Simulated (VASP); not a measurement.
The system is EuO.

```xyz
2
Lattice="0.0000 2.5720 2.5720 2.5720 0.0000 2.5720 2.5720 2.5720 0.0000" Properties=species:S:1:pos:R:3 pbc="T T T"
Eu    0.0000    0.0000    0.0000
O     2.5720    2.5720    2.5720
```

```yaml
Program: VASP 6.6.1
Task: relaxation of cell and atoms
Functional: PBE
Potentials_or_basis: VASP PAW PBE potentials, release 64 (Eu, O)
Cutoff: 600 eV
k_mesh: 12 × 12 × 12
Occupations: methfessel-paxton, width 0.1 eV
Spin: collinear spin, ferromagnetic start
Starting_moments: "[7.0, 0.0] μB"
```

At the start: pressure -4.4 GPa; volume 17.01 Å³/atom.

Question: How do energy, volume and symmetry change on relaxing?

Answer: Over 9 steps the energy falls by 12.6 meV/atom and the volume is 16.17 Å³/atom (-5.0 %); space group Fm-3m (No. 225, to 0.05 Å); moment 6.96 μB per cell.

Step by step:
| step | energy change (eV) | largest force (eV/Å) | pressure (GPa) | volume (Å³) |
| --- | --- | --- | --- | --- |
| 1 | 0.0000 | 0.0000 | -4.42 | 34.03 |
| 2 | -0.0223 | 0.0000 | 1.76 | 31.77 |
| 3 | -0.0253 | 0.0000 | 0.11 | 32.30 |
| 4 | -0.0252 | 0.0000 | -0.17 | 32.35 |
| 5 | -0.0252 | 0.0000 | -0.24 | 32.34 |
| 6 | -0.0253 | 0.0000 | -0.28 | 32.33 |
| 7 | -0.0253 | 0.0000 | -0.16 | 32.33 |
| 8 | -0.0253 | 0.0000 | -0.10 | 32.33 |
| 9 | -0.0253 | 0.0000 | -0.08 | 32.33 |

Final structure:
```
Eu O
1.0
     0.00000    2.52858    2.52858
     2.52858    0.00000    2.52858
     2.52858    2.52858    0.00000
Eu O
1 1
Cartesian
  0.0000 0.0000 0.0000
  2.5286 2.5286 2.5286
```

Caveat: a cell with one magnetic atom can't hold antiferromagnetic order, which such compounds often take; without U or exact exchange the f levels are misplaced, which can close gaps and shift moments and volumes.

The PBE cell relaxation behind this (2 atoms in its input) took 8.1 min (wall time) on one MPI rank of Intel Xeon Platinum 8488C (Sapphire Rapids). The command was `mpirun -np 1 vasp_std > vasp.out`. The host was shared, so the time is rough.
